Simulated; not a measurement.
ThN: eigenvalues along the path

```
Th N
1.0
     0.00000    2.57500    2.57500
     2.57500    0.00000    2.57500
     2.57500    2.57500    0.00000
Th N
1 1
Cartesian
  2.5750 2.5750 2.5750
  0.0000 0.0000 0.0000
```

Atom numbers follow the list: Th1, N2.

The cell is COD entry 1538279, as deposited and not checked against the literature; nothing was relaxed.

Spin–orbit coupling is left out, though it moves levels of the heavy atoms by tenths of an eV or more.

Level of theory: DFT, PBE, all-electron LAPW, scalar-relativistic.

The runs use a Γ-centred 10×10×10 k mesh, Fermi–Dirac smearing of 0.02 eV, basis error target 0.5 meV/atom, no spin polarisation.

Path points, in fractions of the reciprocal vectors: Γ (0.000, 0.000, 0.000), X (0.500, 0.000, 0.500), U (0.625, 0.250, 0.625), K (0.375, 0.375, 0.750), L (0.500, 0.500, 0.500), W (0.500, 0.250, 0.750). Levels in eV from the Fermi level; bands 19 to 29, counted from the lowest band of the run. The gap is zero.

```
# k(1/Å) point b19 b20 b21 b22 b23 b24 b25 b26 b27 b28 b29
0.000 Γ -16.22 -16.22 -16.22 -14.21 -2.75 -2.75 -2.75 0.93 1.08 1.08 1.08
0.153 - -16.50 -16.25 -16.25 -13.91 -3.15 -2.75 -2.75 0.35 1.22 1.22 1.62
0.305 - -17.02 -16.35 -16.35 -13.35 -3.88 -2.73 -2.73 -0.28 1.58 1.58 2.16
0.458 - -17.52 -16.50 -16.50 -12.96 -4.33 -2.67 -2.67 -0.87 2.02 2.02 2.43
0.610 - -17.91 -16.66 -16.66 -12.96 -4.17 -2.55 -2.55 -1.38 2.39 2.39 2.48
0.763 - -18.16 -16.83 -16.83 -13.30 -3.45 -2.39 -2.39 -1.79 2.48 2.63 2.65
0.915 - -18.29 -16.96 -16.96 -13.77 -2.44 -2.22 -2.22 -2.10 2.50 2.53 2.83
1.068 - -18.34 -17.05 -17.05 -14.15 -2.28 -2.10 -2.10 -1.55 2.46 2.56 2.94
1.220 X -18.34 -17.08 -17.08 -14.29 -2.34 -2.06 -2.06 -1.18 2.44 2.60 2.98
1.274 - -18.34 -17.10 -17.07 -14.27 -2.36 -2.08 -2.05 -1.19 2.44 2.59 2.98
1.328 - -18.32 -17.18 -17.06 -14.18 -2.41 -2.13 -1.99 -1.21 2.43 2.56 2.97
1.382 - -18.30 -17.29 -17.04 -14.06 -2.52 -2.22 -1.88 -1.25 2.41 2.52 2.95
1.436 - -18.26 -17.44 -17.02 -13.91 -2.67 -2.34 -1.71 -1.30 2.38 2.46 2.93
1.490 - -18.21 -17.60 -16.98 -13.73 -2.86 -2.48 -1.49 -1.37 2.35 2.37 2.91
1.544 - -18.16 -17.76 -16.94 -13.54 -3.07 -2.65 -1.44 -1.22 2.27 2.31 2.89
1.597 - -18.10 -17.92 -16.90 -13.35 -3.29 -2.82 -1.53 -0.91 2.14 2.27 2.87
1.651 U -18.08 -18.02 -16.85 -13.17 -3.52 -3.00 -1.63 -0.58 2.00 2.22 2.85
1.745 - -18.18 -17.92 -16.87 -13.05 -3.76 -2.95 -1.71 -0.35 1.78 2.30 2.83
1.838 - -18.27 -17.79 -16.96 -12.91 -4.05 -2.77 -1.86 -0.05 1.45 2.42 2.79
1.932 - -18.32 -17.66 -17.07 -12.81 -4.27 -2.54 -2.06 0.30 1.08 2.54 2.73
2.025 - -18.34 -17.59 -17.14 -12.76 -4.34 -2.35 -2.24 0.66 0.71 2.61 2.68
2.118 - -18.32 -17.66 -17.07 -12.81 -4.27 -2.54 -2.06 0.30 1.08 2.54 2.73
2.212 - -18.27 -17.79 -16.96 -12.91 -4.05 -2.77 -1.86 -0.05 1.45 2.42 2.79
2.305 - -18.18 -17.92 -16.87 -13.05 -3.76 -2.95 -1.71 -0.35 1.78 2.30 2.83
2.398 K -18.08 -18.02 -16.85 -13.17 -3.52 -3.00 -1.63 -0.58 2.00 2.22 2.85
2.560 - -18.45 -17.76 -16.69 -12.65 -4.19 -3.52 -1.95 0.54 1.48 2.05 2.80
2.722 - -18.63 -17.46 -16.52 -12.27 -4.70 -3.90 -2.27 0.93 1.60 1.85 2.78
2.884 - -18.59 -17.14 -16.38 -12.12 -4.93 -4.08 -2.53 0.43 1.66 2.22 2.85
3.046 - -18.32 -16.84 -16.28 -12.25 -4.81 -4.02 -2.69 0.06 1.47 2.32 2.94
3.207 - -17.85 -16.57 -16.23 -12.65 -4.37 -3.73 -2.76 -0.10 1.31 2.09 2.90
3.369 - -17.22 -16.38 -16.21 -13.23 -3.72 -3.31 -2.76 0.00 1.18 1.64 2.39
3.531 - -16.56 -16.26 -16.21 -13.87 -3.06 -2.92 -2.76 0.39 1.10 1.23 1.72
3.693 Γ -16.22 -16.22 -16.22 -14.21 -2.75 -2.75 -2.75 0.93 1.08 1.08 1.08
3.825 - -16.47 -16.22 -16.22 -13.97 -2.93 -2.83 -2.83 0.50 1.12 1.12 1.60
3.957 - -17.01 -16.25 -16.25 -13.47 -3.38 -3.04 -3.04 0.18 1.26 1.26 2.19
4.089 - -17.61 -16.28 -16.28 -12.93 -3.93 -3.32 -3.32 0.07 1.46 1.46 2.70
4.221 - -18.17 -16.32 -16.32 -12.45 -4.48 -3.62 -3.62 0.19 1.68 1.68 3.07
4.353 - -18.64 -16.35 -16.35 -12.05 -4.97 -3.89 -3.89 0.51 1.88 1.88 3.32
4.485 - -19.00 -16.39 -16.39 -11.76 -5.35 -4.10 -4.10 0.96 2.04 2.04 3.43
4.617 - -19.22 -16.41 -16.41 -11.58 -5.60 -4.24 -4.24 1.43 2.14 2.14 3.44
4.749 L -19.29 -16.41 -16.41 -11.52 -5.68 -4.28 -4.28 1.67 2.17 2.17 3.44
4.857 - -19.27 -16.47 -16.43 -11.59 -5.58 -4.24 -4.18 1.63 2.09 2.17 3.20
4.965 - -19.18 -16.64 -16.48 -11.78 -5.31 -4.10 -3.91 1.52 1.87 2.19 3.01
5.073 - -19.04 -16.88 -16.57 -12.04 -4.98 -3.81 -3.51 1.33 1.58 2.25 2.85
5.180 - -18.85 -17.14 -16.71 -12.32 -4.70 -3.36 -3.05 1.08 1.26 2.36 2.74
5.288 - -18.61 -17.39 -16.90 -12.57 -4.49 -2.83 -2.61 0.84 0.96 2.49 2.69
5.396 - -18.34 -17.59 -17.14 -12.76 -4.34 -2.35 -2.24 0.66 0.71 2.61 2.68
5.504 - -18.04 -17.72 -17.42 -12.88 -4.25 -2.02 -1.99 0.54 0.55 2.70 2.71
5.612 W -17.76 -17.76 -17.69 -12.92 -4.22 -1.91 -1.91 0.50 0.50 2.73 2.73
5.688 - -17.88 -17.67 -17.63 -12.97 -4.14 -2.03 -1.78 0.03 0.96 2.68 2.78
5.764 - -17.99 -17.62 -17.51 -13.12 -3.92 -2.15 -1.65 -0.42 1.38 2.64 2.83
5.841 - -18.09 -17.53 -17.39 -13.34 -3.59 -2.24 -1.52 -0.85 1.75 2.60 2.87
5.917 - -18.18 -17.42 -17.29 -13.60 -3.19 -2.31 -1.41 -1.23 2.04 2.57 2.91
5.993 - -18.25 -17.30 -17.20 -13.86 -2.77 -2.36 -1.55 -1.31 2.25 2.55 2.94
6.069 - -18.30 -17.19 -17.13 -14.08 -2.41 -2.37 -1.81 -1.24 2.38 2.56 2.96
6.146 - -18.33 -17.11 -17.09 -14.24 -2.36 -2.15 -1.99 -1.20 2.43 2.58 2.98
6.222 X -18.34 -17.08 -17.08 -14.29 -2.34 -2.06 -2.06 -1.18 2.44 2.60 2.98
```

Cost: a run of the calculation behind this (2 atoms in its input) took 91 s of wall time on one thread (processor not recorded). The program was a development build.
